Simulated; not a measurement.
# BaMn2Sb2 (I4/mmm): single point with PBE

Aim: the single point of BaMn2Sb2 with PBE.

Everything below comes from runs of the program. Logs are shortened: lines on timing, memory, paths and dates and some standing lists are left out, and cuts for length are marked.

### 1 Starting point

The structure is tetragonal, space group I4/mmm (No. 139). Conventional cell: a = 4.530 Å, b = 4.530 Å, c = 12.944 Å, α = 90.00°, β = 90.00°, γ = 90.00°. Ba (site symmetry 4/mmm) has 8 Sb at 3.66 Å and 8 Mn at 3.95 Å as nearest neighbours. Sb (site symmetry 4mm) has 4 Mn at 2.70 Å as nearest neighbours. Mn (site symmetry -4m2) is surrounded by 4 Sb at 2.70 Å.

The cell is a database's computed one.

### 2 Single point, PBE, collinear spin, ferromagnetic start

input.yaml

```yaml
crystal:
  lattice:
    - [-2.265153, 2.265153, 6.471912]
    - [2.265153, -2.265153, 6.471912]
    - [2.265153, 2.265153, -6.471912]
  atoms:
    - { symbol: Ba, position: [0.0, 0.0, 0.0] }
    - { symbol: Sb, position: [0.363767, 0.363767, 0.0] }
    - { symbol: Sb, position: [0.636233, 0.636233, 0.0] }
    - { symbol: Mn, position: [0.25, 0.75, 0.5], spin: 4.0 }
    - { symbol: Mn, position: [0.75, 0.25, 0.5], spin: 4.0 }
hamiltonian:
  xc: pbe
  pseudopotentials: { kind: paw }
magnetization:
  spin_polarized: true
kpoints:
  mp_grid: { grid: [8, 8, 8] }
scf:
  occupations: { method: gaussian, width: 0.015 }
output:
  forces: true
  stress: true
  eigenvalues: true
```

Potentials or basis: built-in PAW.

Run with:

```console
> dft run input.yaml --threads 2 --pin off --max-ram 5632MiB --backend cpu --events-out ev --progress --plain --runs-dir out
```

The log of the run:

```text
Warning: RAYON_NUM_THREADS=2 ignored (pool sized by the plan → 2); use --threads N
basis.fft_grid_basis auto: the FFT boxes are laid along the combinations [[1, 0, 1], [0, 1, 1], [0, 0, 1]] of the cell's own vectors, 4.530, 4.530 and 7.221 Å long. The dense box has 32×32×50 points. Along the cell's own vectors, as sized, it would have 50×50×50, 2.44 times as many. Of the 16 symmetry operations that the crystal satisfies within crystal.symmetry.tolerance (time reversal apart; of a slab, those that keep its plane) the dense box along the cell's own vectors carries 16, and the one as laid loses 12 of those. basis.fft_grid_basis: typed keeps the cell's own vectors: state it where this run's energies or levels are differenced outside the engine with another run's, or held beside a run that keeps those vectors.
Engine: dft, x86_64-unknown-linux-gnu
Pseudopotentials: kind: paw
Pseudopotential: Ba, paw, valence charge 10, recommended cutoff 420 eV (normal), Ba.paw
Pseudopotential: Sb, paw, valence charge 15, recommended cutoff 420 eV (normal), Sb.paw
Pseudopotential: Mn, paw, valence charge 15, recommended cutoff 420 eV (normal), Mn.paw
Functional definition: PBE
  parameter kappa = 0.804
  parameter beta = 0.06672455060314922
  exchange = pbe_x(kappa = kappa, mu = beta*pi^2/3)
  correlation = pbe_c(beta = beta)
Crystal: 5 atoms, lattice volume = 132.827 Å³
Basis set: ecut = 420 eV, 2573 PW (Γ), FFT grids on a1+a3, a2+a3, a3, exchange–correlation on 64×64×100 points (8 copies of the dense FFT grid, shifted against one another)
Bands: 47, of which v1, the nominal top of the filled ones, is band 35 counted from 1 (34 counted from 0)
Symmetry: 16 space group operations
Space group: I4/mmm (ITA 139), of the structure as read, at distance tolerance 5.1e-5 Å
Magnetic group: BNS 139.531 (UNI 1191), of the structure as read, at distance tolerance 5.1e-5 Å
k-points: 59 of 512
Non-local potential: Ba, projectors of the file, l = 0: 3, l = 1: 2, l = 2: 2, l = 3: 2
Non-local potential: Sb, projectors of the file, l = 0: 2, l = 1: 2, l = 2: 2, l = 3: 2
Non-local potential: Mn, projectors of the file, l = 0: 3, l = 1: 2, l = 2: 3, l = 3: 1
PAW form: soft (Blöchl's): semilocal exchange-correlation on the pseudo side does not see the compensation charge
PAW one-centre angular grid: Ba, 194 points (default); XC on 64 Gauss nodes
PAW one-centre angular grid: Sb, 590 points (default); XC on 64 Gauss nodes
PAW one-centre angular grid: Mn, 590 points (default); XC on 64 Gauss nodes
Initial density: superposition of atomic densities (chi_scale 0.1, normalization cell, long waves kept (reshape's long-wave potential 0.01 eV rms))
Starting moments: Σ|m| = 8 μB on 2 of 5 sites
Initial wavefunctions: pseudopotential atomic-orbital guess
Functional: x = pbe(κ = 0.804, μ = 0.2195149727645171), c = pbe(β = 0.06672455060314922)
SCF iter   1: F=—  HF=-26717.349377 eV  |F-HF|=—  |Δ(HF+E_count)|=         —  Δρ=2.54e-2 (↑2.54e-2 ↓1.70e-2)  dr2=3.76e0  dr2_m=6.66e-2  M=7.873 μB ∫|m|=8.225 μB  β_m=0.30  ethr=3.10e-3  ⟨swp⟩=10.0  Hψ=26445  notcnv=0  defer=1
Mixer restart at iter 1: flushing history
preconditioner: auto → Kerker (q_TF=auto, 2.452 Å⁻¹)  [metal: Δε(μ)=0.011 eV  Ē_g=7.957 eV  σ=0.015 eV  W_gap=0.38  n_scr=32 (ndim 8)  ℏωp=18.2 eV  f_vac=0.000  D(μ)=6.03/eV (n_scr^D=52)]
spin=Collinear: Kerker preconditioning applied to the charge; magnetization (m = ρ↑ − ρ↓) channel mixes plain (no charge-response kernel on spin).
SCF iter   2: F=—  HF=-26717.508694 eV  |F-HF|=—  |Δ(HF+E_count)|=   1.59e-1  Δρ=1.37e-2 (↑1.37e-2 ↓1.36e-2)  dr2=1.96e0  dr2_m=1.15e-2  M=7.730 μB ∫|m|=8.115 μB  β_m=0.54  ethr=3.10e-3  ⟨swp⟩=3.2  Hψ=8626  notcnv=0  defer=511
SCF iter   3: F=—  HF=-26717.684151 eV  |F-HF|=—  |Δ(HF+E_count)|=   1.75e-1  Δρ=7.75e-3 (↑4.41e-3 ↓7.75e-3)  dr2=3.18e-1  dr2_m=8.46e-3  M=7.579 μB ∫|m|=8.019 μB  β_m=0.63  ethr=2.80e-3  ⟨swp⟩=3.9  Hψ=10197  notcnv=0  defer=514
SCF iter   4: F=—  HF=-26717.684638 eV  |F-HF|=—  |Δ(HF+E_count)|=   4.86e-4  Δρ=5.20e-3 (↑5.20e-3 ↓2.04e-3)  dr2=4.22e-2  dr2_m=5.87e-3  M=7.551 μB ∫|m|=8.005 μB  β_m=0.66  ethr=4.55e-4  ⟨swp⟩=3.4  Hψ=10551  notcnv=0  defer=507
SCF iter   5: F=—  HF=-26717.683132 eV  |F-HF|=—  |Δ(HF+E_count)|=         —  Δρ=1.38e-3 (↑8.21e-4 ↓1.38e-3)  dr2=6.21e-3  dr2_m=5.15e-4  M=7.636 μB ∫|m|=8.070 μB  β_m=0.66  ethr=6.02e-5  ⟨swp⟩=2.7  Hψ=11033  notcnv=0  defer=507
Mixer restart at iter 5: flushing history
SCF iter   6: F=—  HF=-26717.687159 eV  |F-HF|=—  |Δ(HF+E_count)|=   4.03e-3  Δρ=1.16e-3 (↑6.16e-4 ↓1.16e-3)  dr2=2.70e-3  dr2_m=6.00e-4  M=7.670 μB ∫|m|=8.097 μB  β_m=0.63  ethr=8.88e-6  ⟨swp⟩=2.1  Hψ=8116  notcnv=0  defer=507
SCF iter   7: F=—  HF=-26717.689176 eV  |F-HF|=—  |Δ(HF+E_count)|=   2.02e-3  Δρ=4.40e-4 (↑4.40e-4 ↓2.93e-4)  dr2=4.40e-4  dr2_m=9.13e-5  M=7.692 μB ∫|m|=8.118 μB  β_m=0.90  ethr=3.85e-6  ⟨swp⟩=2.3  Hψ=8856  notcnv=0  defer=507
SCF iter   8: F=—  HF=-26717.689280 eV  |F-HF|=—  |Δ(HF+E_count)|=   1.03e-4  Δρ=4.01e-4 (↑4.01e-4 ↓1.01e-4)  dr2=2.26e-4  dr2_m=3.69e-5  M=7.693 μB ∫|m|=8.119 μB  β_m=0.73  ethr=6.29e-7  ⟨swp⟩=2.0  Hψ=10443  notcnv=0  defer=507
SCF iter   9: F=—  HF=-26717.689179 eV  |F-HF|=—  |Δ(HF+E_count)|=   1.00e-4  Δρ=1.44e-4 (↑9.56e-5 ↓1.44e-4)  dr2=8.34e-5  dr2_m=1.25e-6  M=7.695 μB ∫|m|=8.121 μB  β_m=0.87  ethr=3.22e-7  ⟨swp⟩=2.0  Hψ=10428  notcnv=0  defer=507
SCF iter  10: F=—  HF=-26717.689208 eV  |F-HF|=—  |Δ(HF+E_count)|=   2.87e-5  Δρ=7.86e-5 (↑2.96e-5 ↓7.86e-5)  dr2=1.97e-5  dr2_m=1.37e-6  M=7.694 μB ∫|m|=8.120 μB  β_m=0.81  ethr=1.19e-7  ⟨swp⟩=2.0  Hψ=6722  notcnv=0  defer=507
SCF iter  11: F=—  HF=-26717.689210 eV  |F-HF|=—  |Δ(HF+E_count)|=   2.38e-6  Δρ=2.72e-5 (↑1.16e-5 ↓2.72e-5)  dr2=2.32e-6  dr2_m=2.80e-7  M=7.694 μB ∫|m|=8.120 μB  β_m=0.91  ethr=2.82e-8  ⟨swp⟩=2.3  Hψ=8581  notcnv=0  defer=507
SCF iter  12: F=—  HF=-26717.689211 eV  |F-HF|=—  |Δ(HF+E_count)|=   4.13e-7  Δρ=6.55e-6 (↑3.98e-6 ↓6.55e-6)  dr2=1.14e-7  dr2_m=2.26e-8  M=7.694 μB ∫|m|=8.120 μB  β_m=0.90  ethr=3.31e-9  ⟨swp⟩=2.0  Hψ=8245  notcnv=0  defer=507
SCF iter  13: F=-26717.689211 eV  HF=-26717.689211 eV  |F-HF|=2.10e-8  |Δ(HF+E_count)|=   2.43e-9  Δρ=4.68e-6 (↑4.68e-6 ↓1.65e-6)  dr2=3.35e-8  dr2_m=8.70e-9  M=7.694 μB ∫|m|=8.120 μB  ethr=1.43e-10  ⟨swp⟩=12.9  Hψ=30210  notcnv=0
SCF 1 converged in 13 iterations: F = -26717.689211 eV  dr2 = 3.35e-8
WARN: an SCF from antiferromagnetic starting moments (0.00, 0.00, 0.00, -4.00, 4.00 Bohr magnetons, atom by atom) was not made, by what the run has read of turns of its moments that order reads lower: the deck asks for what bars it, or types moments that do (magnetization.spin_polarized, in the input reference, names some of the keys), or the run goes by scf.lower_state_search: light, the default, which as a rule tries one only behind a close that has lost an order of both signs, or on which an open d or half-filled 4f shell of a PAW file has lost a moment that was set nearer to Hund's than to what is left; or, under a Hubbard U, one that names an f shell that the input leaves bare beside given moments, or a larger moment for a shell of low spin that is given one. standard, with a start from the atoms, tries one behind each close (in a relaxation, ahead of its steps or at their end). To set out from that order, type those moments (crystal.atoms[].spin; where shells were raised to Hund's moment, beside crystal.symmetry.detect: false) under scf.lower_state_search: light. The bands of the close that named these starting moments, or of the one ahead of a search that led to it (under cold or Methfessel-Paxton smearing those of the Gaussian ahead of it) read a cost of -250.27 meV for the turn to them, carried on from a small turn (-250.27 by the pairs of d shells alone)
SCF converged after 13 iterations
Magnetization: 7.6935 μB (38.8468 up, 31.1532 down)
Absolute magnetization: 8.1299 μB (∫|ρ↑−ρ↓|, with the PAW one-centre terms)
Spin contamination: 0.2806 ħ² per cell (⟨S²⟩ above its minimum at these occupations)
Per-site moments (μB) at R_I (Å): [(0.0521762738256993, 1.5083817653356155), (-0.051475848930910326, 1.1144685909471637), (-0.05147584893091042, 1.1144685909471637), (3.609986012841666, 1.1144685909471637), (3.609986012841666, 1.1144685909471637)]
Free energy (F): -26717.689211 eV
Harris-Foulkes:  -26717.689211 eV  (|F-HF|=2.10e-8)
Internal energy: -26717.688949 eV  (E = F + TS)
E sigma→0 (E₀):  -26717.689080 eV
Entropy (-TS):   -0.000262 eV (-0.052 meV/atom)
Fermi energy:    10.718804 eV
--- Per-component energies (eV) ---
  E_band       = -943.211192
  E_kinetic    = 1188.872601
  E_local      = -9374.673141  (includes V_loc(G=0)·N_el)
  E_nonlocal   = 1282.535902
  E_hartree    = 4110.220217
  E_xc         = -669.460533
  E_vxc        = -615.482844  (∫ρ·V_xc dr)
  E_paw        = -16990.625020  (= ΣΔE_a)
  E_vpaw       = -1644.888739  (= ΣTr[D̂ρ^β])
  E_aug_tail   = -0.000025  (compensation charges beyond the density's cutoff)
  E_ewald      = -6264.558950
  E_smearing   = -0.000262  (= −TS)
  E_closure    = 0.000000  (closes the sum)
  Σ components = -26717.689211   (vs F -26717.689211, Δ=0.00e0)
--- Forces (eV/Å), atoms counted from 1 ---
  atom   1  Ba     0.00000000     0.00000000     0.00000000
  atom   2  Sb     0.00000000     0.00000000     0.01805459
  atom   3  Sb     0.00000000     0.00000000    -0.01805459
  atom   4  Mn    -0.00000000     0.00000000     0.00000000
  atom   5  Mn    -0.00000000    -0.00000000     0.00000000
  max |Σ_I F_I| component: 1.13e-17 eV/Å
--- Stress (GPa, compression-positive) ---
        0.067714       0.000000       0.000000
        0.000000       0.067714       0.000000
        0.000000       0.000000       0.429999
  P = ⅓ Tr σ = 0.1885 GPa (1.885 kbar)
--- Band table (eV; the first three rows and the last of 118) ---
  k-point 0 ↑: bands = ["-70.3545", "-70.3514", "-39.2965", "-39.2922", "-39.0348", "-39.0348", "-39.0119", "-39.0119", "-17.9287", "-17.9287", "-17.9257", "-17.9243", "-17.9243", "-17.9040", "-17.8979", "-17.8962", "-17.8729", "-17.8702", "-17.4302", "-2.7099", "-2.6199", "-2.6199", "0.1047", "1.8531", "5.7082", "7.1404", "7.1404", "7.3870", "7.6906", "7.8801", "7.8801", "8.2412", "8.3870", "8.7937", "9.1438", "9.1438", "9.3331", "10.8592", "11.5522", "11.5522", "12.7564", "12.9046", "13.1885", "13.9247", "14.2900", "14.6528", "15.1202"]
  k-point 1 ↑: bands = ["-70.3543", "-70.3516", "-39.2961", "-39.2925", "-39.0352", "-39.0312", "-39.0157", "-39.0117", "-17.9305", "-17.9288", "-17.9254", "-17.9247", "-17.9241", "-17.9038", "-17.8972", "-17.8958", "-17.8731", "-17.8705", "-17.4251", "-2.6926", "-2.6873", "-2.6546", "0.3181", "1.8124", "5.9080", "6.9081", "7.2041", "7.4630", "7.4720", "7.7681", "7.9330", "8.2661", "8.3864", "8.6881", "8.7053", "9.0307", "9.5403", "10.3770", "10.6731", "12.3622", "12.7797", "13.4241", "13.6536", "13.9671", "14.6518", "14.9803", "15.0863"]
  k-point 2 ↑: bands = ["-70.3538", "-70.3522", "-39.2953", "-39.2932", "-39.0360", "-39.0246", "-39.0224", "-39.0110", "-17.9331", "-17.9291", "-17.9256", "-17.9249", "-17.9236", "-17.9031", "-17.8954", "-17.8949", "-17.8746", "-17.8712", "-17.4131", "-2.8067", "-2.7370", "-2.6387", "0.7693", "1.7594", "5.9898", "6.6373", "6.8354", "7.3843", "7.6664", "7.9206", "7.9868", "8.1529", "8.2706", "8.4938", "8.5241", "8.6990", "9.5558", "9.8563", "10.1314", "12.0668", "13.1825", "13.5847", "13.6130", "13.9177", "14.5006", "14.9683", "15.8427"]
  k-point 58 ↓: bands = ["-66.4828", "-66.4791", "-35.3792", "-35.3737", "-35.2978", "-35.2978", "-35.2699", "-35.2699", "-17.9410", "-17.9410", "-17.9397", "-17.9328", "-17.9328", "-17.9168", "-17.9081", "-17.9048", "-17.8899", "-17.8885", "-17.4075", "-2.7588", "-2.5730", "-2.5730", "0.8547", "1.0618", "7.4048", "8.3582", "8.5988", "8.5988", "8.6281", "8.6281", "10.3082", "10.4248", "10.6350", "11.9863", "11.9863", "12.0880", "12.2741", "12.6871", "12.7448", "13.4673", "13.4673", "14.1627", "14.3285", "14.6062", "15.2809", "15.2809", "15.3232"]
```

Wall time 65 s (2 threads of Intel Xeon at 2.50GHz (Skylake/Cascade Lake), shared host); peak memory 0.83 GiB.

What came out:

- Free energy: -26717.6892 eV
- Pressure: 0.2 GPa
- Largest force: 0.018 eV/Å
- Band gap on the k mesh: none (metal or under the smearing width)
- Net moment: 7.69 μB per cell
- Absolute moment: 8.13 μB per cell
- Site moments: Ba +0.05; Sb -0.05; Mn +3.61 μB

Forces in eV/Å, atoms in the order of the input:
```
Ba   0.000  0.000  0.000
Sb   0.000  0.000  0.018
Sb   0.000  0.000 -0.018
Mn   0.000  0.000  0.000
Mn   0.000  0.000  0.000
```

Stress tensor (GPa, compression positive):
```
0.07 0.00 0.00
0.00 0.07 0.00
0.00 0.00 0.43
```

Caveat: the magnetic or orbital state may not be the lowest; only a ferromagnetic start was run, and an antiferromagnetic order may lie lower in energy. Spin-orbit coupling is left out, which matters for the levels of Ba, Sb.
